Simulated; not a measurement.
## NiI₂ (R-3m)

Computed with an electronic-structure code (plane waves, PAW): PBE+U, U_eff = 6.0 eV (Dudarev form) on Ni d, fully localised double counting, collinear spin, scalar-relativistic, 420 eV, PAW set soft_2, 6×6×3 mesh, Gaussian smearing of 0.05 eV.

```yaml
crystal:
  lattice:
    - [1.94750, 1.12439, 6.54333]
    - [-1.94750, 1.12439, 6.54333]
    - [0.00000, -4.49756, 13.08666]
  atoms:
    - { symbol: Ni, position: [0.00000, 0.00000, 0.00000] }
    - { symbol: I, position: [0.25000, 0.25000, 0.12500] }
    - { symbol: I, position: [0.75000, 0.75000, 0.37500] }
    - { symbol: Ni, position: [0.00000, 0.00000, 0.50000] }
    - { symbol: I, position: [0.25000, 0.25000, 0.62500] }
    - { symbol: I, position: [0.75000, 0.75000, 0.87500] }
```

The structure is that of a cell as deposited in COD, unrelaxed. The cell shown is twice the primitive one, so that more magnetic patterns fit.

Cell and atoms stay fixed. Atoms count from 1 in the text and from 0 in parts of the program's output.

Two runs on this cell converged from different starts. The ends of their outputs, energies left out (λ are the eigenvalues of a shell's occupation matrix):

Run A:

```
Magnetization: 0.0000 μB (52.0000 up, 52.0000 down)
Absolute magnetization: 3.6986 μB (∫|ρ↑−ρ↓|, with the PAW one-centre terms)
Per-site moments (μB) at R_I (Å): [(1.52513, 1.14709), (0.07143, 1.14709), (-0.05356, 1.14709), (-1.55799, 1.14709), (-0.05356, 1.14709), (0.07143, 1.14709)]
Entropy (-TS):    0.000000 eV ( 0.000 meV/atom)
Fermi energy:    8.519562 eV
--- Forces (eV/Å), atoms counted from 1 ---
  atom   1  Ni     0.00000000     0.00000000     0.00000000
  atom   2  I     -0.02312744     0.35008195     0.21679321
  atom   3  I      0.37177870     0.12594462    -0.21524011
  atom   4  Ni     0.00000000     0.00000000     0.00000000
  atom   5  I     -0.37177870    -0.12594462     0.21524011
  atom   6  I      0.02312744    -0.35008195    -0.21679321
--- Stress (GPa, compression-positive) ---
        3.167613       0.918725       1.294149
        0.918874       4.169205      -0.779320
        1.293921      -0.779516       1.720505
  P = ⅓ Tr σ = 3.0191 GPa (30.191 kbar)
--- Löwdin populations: 6 sites ---
  site symbol       q [e]    m [muB]
     0     Ni     17.1617     1.4836
     1      I     17.3306     0.1261
     2      I     17.3055    -0.0915
     3     Ni     17.1127    -1.5506
     4      I     17.3055    -0.0915
     5      I     17.3306     0.1261
--- Occupation matrices: 2 shells (run DFT+U table (all-electron-ortho-atomic); ε = 1.89e-2) ---
  Ni0 d_3D up     Tr n = 4.9860  λ = 0.997 0.997 0.997 0.997 0.998
  Ni0 d_3D dn     Tr n = 3.4899  λ = 0.240 0.265 0.995 0.995 0.995
  Ni3 d_3D up     Tr n = 3.4385  λ = 0.024 0.430 0.995 0.995 0.995
  Ni3 d_3D dn     Tr n = 4.9867  λ = 0.997 0.997 0.997 0.997 0.999
```

Run B:

```
Magnetization: 0.0000 μB (52.0000 up, 52.0000 down)
Absolute magnetization: 3.6805 μB (∫|ρ↑−ρ↓|, with the PAW one-centre terms)
Per-site moments (μB) at R_I (Å): [(1.53321, 1.14709), (0.04801, 1.14709), (-0.04801, 1.14709), (-1.53321, 1.14709), (-0.04801, 1.14709), (0.04801, 1.14709)]
Fermi energy:    8.787411 eV
--- Forces (eV/Å), atoms counted from 1 ---
  atom   1  Ni     0.00000000     0.00000000     0.00000000
  atom   2  I      0.00000000     0.00496710     0.44812588
  atom   3  I      0.00000000    -0.00496710    -0.44812588
  atom   4  Ni     0.00000000     0.00000000     0.00000000
  atom   5  I      0.00000000     0.00496710     0.44812588
  atom   6  I      0.00000000    -0.00496710    -0.44812588
--- Stress (GPa, compression-positive) ---
        2.526068       0.000000       0.000000
        0.000000       2.548454      -0.044875
        0.000000      -0.044878       0.388024
  P = ⅓ Tr σ = 1.8208 GPa (18.208 kbar)
--- Löwdin populations: 6 sites ---
  site symbol       q [e]    m [muB]
     0     Ni     17.1589     1.4910
     1      I     17.3099     0.0845
     2      I     17.3099    -0.0845
     3     Ni     17.1589    -1.4910
     4      I     17.3099    -0.0845
     5      I     17.3099     0.0845
--- Occupation matrices: 2 shells (run DFT+U table (all-electron-ortho-atomic); ε = 7.10e-4) ---
  Ni0 d_3D up     Tr n = 4.9869  λ = 0.997 0.997 0.997 0.998 0.998
  Ni0 d_3D dn     Tr n = 3.4851  λ = 0.245 0.255 0.995 0.995 0.995
  Ni3 d_3D up     Tr n = 3.4851  λ = 0.245 0.255 0.995 0.995 0.995
  Ni3 d_3D dn     Tr n = 4.9869  λ = 0.997 0.997 0.997 0.998 0.998
```

Task: Which run lies higher in energy, by how much, and why?

Result: Run A, by 98.7 meV/atom. Run A has 8 d electrons in filled orbitals, 2 of them unpaired, the high-spin filling, a gap of 0.30 eV; run B has 8 d electrons in filled orbitals, 2 of them unpaired, the high-spin filling, a gap of 1.32 eV. Run A kept 2 symmetry operations, run B 4. Flag on run A: possible saddle point. With J = 0 the Hubbard energy is (U/2) Σ λ(1 − λ), a penalty on fractional natural occupations. The sums Σ λ(1 − λ) over the cell's shells are 0.81 for run B and 0.70 for run A, which at U/2 = 3.00 eV give 2.42 and 2.11 eV per cell. Of the difference of 0.59 eV per cell, the Hubbard term gives -0.31 eV and all other terms 0.90 eV, so the other terms decide the order against the Hubbard term. The other terms are taken on each state's own density, so they aren't the result of a run without U.

Every start opposed the Ni moments, so their parallel order wasn't tried.

In the lower state the fixed cell carries a pressure of 1.8 GPa and forces up to 0.45 eV/Å; relaxing would change energies and could change the order of close states.

Run A started from: random orbitals: pairs of harmonics, high spin, moments Ni1 2.00; Ni4 -2.00 μB, occupations held for 5 iterations. Run B started from atoms, default search, moments Ni1 2.00; Ni4 -2.00 μB. At this level the cell was started in 11 ways. Run B holds the lowest state found for this cell, which doesn't make it the ground state. Spin–orbit coupling is left out. U wasn't fitted or computed for this material, so the results show what this U gives and needn't match the real solid. Gaps are Kohn–Sham gaps over the k-mesh alone and may be smaller between its points.

Run times: 11 timed runs behind this (inputs of 6 atoms) took 15 s to 5.7 min of wall time each (median 1.7 min), on 4 threads of Arm Neoverse V1. Launch command: `dft run input.yaml --threads 4 --pin off --max-ram 6144MiB --backend cpu --events-out ev --progress --plain --runs-dir out`. The hosts were shared, and the program was a development build.
